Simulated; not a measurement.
# CdAg: pressure against volume

One table from this session's results is given with a row withheld; the runs are named, their logs left out.

Program: an electronic-structure code. Level of theory: DFT PBE, scalar-relativistic. These are calculated values, not measurements.

## The structure to begin with

Symmetry: Pm-3m, No. 221, cubic system. Conventional cell: a = 3.330 Å, b = 3.330 Å, c = 3.330 Å, α = 90.00°, β = 90.00°, γ = 90.00°. Cd (site symmetry m-3m) has 8 Ag at 2.88 Å as nearest neighbours. Ag (site symmetry m-3m) is surrounded by 8 Cd at 2.88 Å.

As a file:

```cif
data_structure
_symmetry_space_group_name_H-M 'P 1'
_symmetry_Int_Tables_number 1
_cell_length_a 3.3300
_cell_length_b 3.3300
_cell_length_c 3.3300
_cell_angle_alpha 90.000
_cell_angle_beta 90.000
_cell_angle_gamma 90.000
_cell_volume 36.93
loop_
_atom_site_label
_atom_site_type_symbol
_atom_site_fract_x
_atom_site_fract_y
_atom_site_fract_z
_atom_site_occupancy
Cd1 Cd 0.50000 0.50000 0.50000 1
Ag1 Ag 0.00000 0.00000 0.00000 1
```

The cell is a deposited one (Crystallography Open Database entry 9008796); the temperature and pressure of the measurement aren't taken into account, and nothing was relaxed.

Atoms are numbered in the order of the input: Cd1, Ag2.

The first run:

input.yaml reads:

```yaml
crystal:
  lattice:
    - [3.2626000122, 0.0, 0.0]
    - [0.0, 3.2626000122, 0.0]
    - [0.0, 0.0, 3.2626000122]
  atoms:
    - { symbol: Cd, position: [0.5, 0.5, 0.5] }
    - { symbol: Ag, position: [0.0, 0.0, 0.0] }
kpoints:
  mp_grid: { grid: [12, 12, 12] }
scf:
  occupations: { method: fermi_dirac, width: 0.05 }
hamiltonian:
  xc: pbe
  pseudopotentials: { kind: all_electron, lapw: { basis_error: 0.00025 } }
output:
  forces: true
  stress: true
  eigenvalues: true
```

Steps of the session up to this table: Volume × 0.9405, LAPW; Volume × 0.9405, PAW; Volume × 0.9405, crystal datasets; Volume × 0.98, LAPW; Volume × 0.98, PAW; Volume × 1.02, LAPW; Volume × 1.02, PAW; Volume × 1.06, LAPW; Volume × 1.06, PAW; Volume × 1.06, crystal datasets.

One of the session's tables, all rows but one given; the rest of the session is left out.

```
          method  volume (Å³/atom)  pressure (GPa)
            LAPW            17.364           11.53
            LAPW            18.094            6.51
            LAPW            18.463            4.41
            LAPW            18.832               ?
            LAPW            19.571           -0.51
             PAW            17.364           11.56
             PAW            18.094            6.53
             PAW            18.463            4.43
             PAW            18.832            2.57
             PAW            19.571           -0.50
crystal datasets            17.364           11.53
crystal datasets            18.463            4.41
crystal datasets            19.571           -0.51
```

Q: Estimate the row for LAPW, 18.832 from the others.

As computed: pressure (GPa): 2.56. In the column «pressure (GPa)» it lies between PAW, 19.571 (-0.50) and PAW, 18.832 (2.57).

Caveats from the session: Warnings in the runs' records: gradients without spin orbit, crystal datasets made.

Time and hardware: 13 timed runs behind this (inputs of 2 atoms) needed 4.7 to 44 s of wall time each (median 13 s), on one thread (processor not recorded). The program was a development build.
